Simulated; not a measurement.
**Barrier of one jump, Cu in Si**

Computed with DFT PBE, scalar-relativistic, plane waves, PAW. Run with 420 eV cutoff, 2×2×2 k-mesh, shifted by half a step, Gaussian smearing of 0.02 eV, no spin polarisation.

In a supercell of 32 host sites with charge +1, interstitial Cu hops to an equivalent place, moving 2.35 Å between the relaxed ends. Climbing-image nudged elastic band at fixed cell with images 0 (start) to 6 (end), the path measured over all atoms, converged to 0.05 eV/Å; the order of the saddle wasn't checked, and the small cell leaves errors of about a tenth of an eV.

Start:

```yaml
crystal:
  lattice:
    - [-5.47009, 5.47009, -5.47009]
    - [5.47009, 5.47009, 5.47009]
    - [5.47009, -5.47009, -5.47009]
  atoms:
    - { symbol: Si, position: [0.24979, 0.24973, 0.74988] }
    - { symbol: Si, position: [0.00001, 0.50003, 0.75556] }
    - { symbol: Si, position: [0.49995, 0.25005, 0.50001] }
    - { symbol: Si, position: [0.74982, 0.74981, 0.74992] }
    - { symbol: Si, position: [0.25142, 0.50001, 0.50136] }
    - { symbol: Si, position: [0.49440, 0.99442, 0.74411] }
    - { symbol: Si, position: [0.00000, 0.75128, 0.50124] }
    - { symbol: Si, position: [0.74842, 0.24842, 0.24990] }
    - { symbol: Si, position: [0.50577, 0.50003, 0.24973] }
    - { symbol: Si, position: [0.75012, 0.99990, 0.50003] }
    - { symbol: Si, position: [0.00007, 0.24880, 0.99883] }
    - { symbol: Si, position: [0.25126, 0.75133, 0.25011] }
    - { symbol: Si, position: [0.00001, 0.00592, 0.24974] }
    - { symbol: Si, position: [0.74879, 0.50013, 0.99887] }
    - { symbol: Si, position: [0.49995, 0.74999, 0.00000] }
    - { symbol: Si, position: [0.25002, 0.99993, 0.00002] }
    - { symbol: Si, position: [0.25062, 0.25002, 0.50070] }
    - { symbol: Si, position: [0.99988, 0.49979, 0.50684] }
    - { symbol: Si, position: [0.49926, 0.24937, 0.25000] }
    - { symbol: Si, position: [0.75004, 0.75053, 0.50066] }
    - { symbol: Si, position: [0.25745, 0.50008, 0.25022] }
    - { symbol: Si, position: [0.50072, 0.00067, 0.49975] }
    - { symbol: Si, position: [0.00003, 0.75759, 0.25016] }
    - { symbol: Si, position: [0.74273, 0.24278, 0.99298] }
    - { symbol: Si, position: [0.49926, 0.49986, 0.99896] }
    - { symbol: Si, position: [0.74931, 0.99926, 0.25000] }
    - { symbol: Si, position: [0.99995, 0.24935, 0.74943] }
    - { symbol: Si, position: [0.25063, 0.75060, 0.00011] }
    - { symbol: Si, position: [0.99992, 0.99933, 0.99897] }
    - { symbol: Si, position: [0.74933, 0.49992, 0.74944] }
    - { symbol: Si, position: [0.50058, 0.75007, 0.75067] }
    - { symbol: Si, position: [0.25000, 0.00047, 0.75061] }
    - { symbol: Cu, position: [0.00010, 0.50021, 0.24907] }
```

Atom 33 jumps to (2.741, 2.728, 2.731) Å.

Problem. Give the energy along the band and the structure at its top.

Solution.
| image | path (Å) | E − E(0) (eV) | Cu x (Å) | Cu y (Å) | Cu z (Å) | force on Cu (eV/Å) |
| --- | --- | --- | --- | --- | --- | --- |
| 0 | 0.00 | 0.000 | 4.098 | 1.374 | 1.373 | 0.01 |
| 1 | 0.40 | 0.047 | 3.875 | 1.595 | 1.595 | 0.15 |
| 2 | 0.80 | 0.098 | 3.646 | 1.824 | 1.824 | 0.09 |
| 3 | 1.20 | 0.119 | 3.419 | 2.051 | 2.051 | 0.00 |
| 4 | 1.60 | 0.098 | 3.192 | 2.278 | 2.279 | 0.09 |
| 5 | 2.00 | 0.047 | 2.963 | 2.507 | 2.508 | 0.15 |
| 6 | 2.40 | 0.000 | 2.741 | 2.728 | 2.731 | 0.01 |

Barrier 0.12 eV. Image 3:
```yaml
crystal:
  lattice:
    - [-5.47009, 5.47009, -5.47009]
    - [5.47009, 5.47009, 5.47009]
    - [5.47009, -5.47009, -5.47009]
  atoms:
    - { symbol: Si, position: [0.24905, 0.24872, 0.74870] }
    - { symbol: Si, position: [0.00000, 0.50001, 0.75035] }
    - { symbol: Si, position: [0.49966, 0.25094, 0.49964] }
    - { symbol: Si, position: [0.74872, 0.74905, 0.74870] }
    - { symbol: Si, position: [0.25075, 0.50000, 0.50215] }
    - { symbol: Si, position: [0.49430, 0.99430, 0.74494] }
    - { symbol: Si, position: [0.00001, 0.75076, 0.50215] }
    - { symbol: Si, position: [0.74924, 0.24924, 0.25139] }
    - { symbol: Si, position: [0.50572, 0.50001, 0.25065] }
    - { symbol: Si, position: [0.75094, 0.99967, 0.49965] }
    - { symbol: Si, position: [0.00001, 0.23989, 0.99410] }
    - { symbol: Si, position: [0.26010, 0.76010, 0.25420] }
    - { symbol: Si, position: [0.00000, 0.00572, 0.25065] }
    - { symbol: Si, position: [0.73988, 0.50001, 0.99410] }
    - { symbol: Si, position: [0.50033, 0.75127, 0.99998] }
    - { symbol: Si, position: [0.25127, 0.00033, 0.99998] }
    - { symbol: Si, position: [0.25128, 0.25095, 0.50130] }
    - { symbol: Si, position: [0.99999, 0.50000, 0.49965] }
    - { symbol: Si, position: [0.49967, 0.24873, 0.25002] }
    - { symbol: Si, position: [0.75095, 0.75128, 0.50130] }
    - { symbol: Si, position: [0.26011, 0.49999, 0.25590] }
    - { symbol: Si, position: [0.50570, 0.00570, 0.50506] }
    - { symbol: Si, position: [0.99999, 0.76012, 0.25590] }
    - { symbol: Si, position: [0.73990, 0.23990, 0.99580] }
    - { symbol: Si, position: [0.49428, 0.50000, 0.99935] }
    - { symbol: Si, position: [0.74873, 0.99967, 0.25002] }
    - { symbol: Si, position: [0.00000, 0.24925, 0.74785] }
    - { symbol: Si, position: [0.25076, 0.75076, 0.99861] }
    - { symbol: Si, position: [0.99999, 0.99428, 0.99935] }
    - { symbol: Si, position: [0.74924, 0.49999, 0.74785] }
    - { symbol: Si, position: [0.50033, 0.74906, 0.75035] }
    - { symbol: Si, position: [0.24906, 0.00034, 0.75036] }
    - { symbol: Cu, position: [0.99999, 0.50001, 0.12500] }
```

Cost: 1 run of about 12 core-minutes, on Arm Neoverse V2 (shared hosts).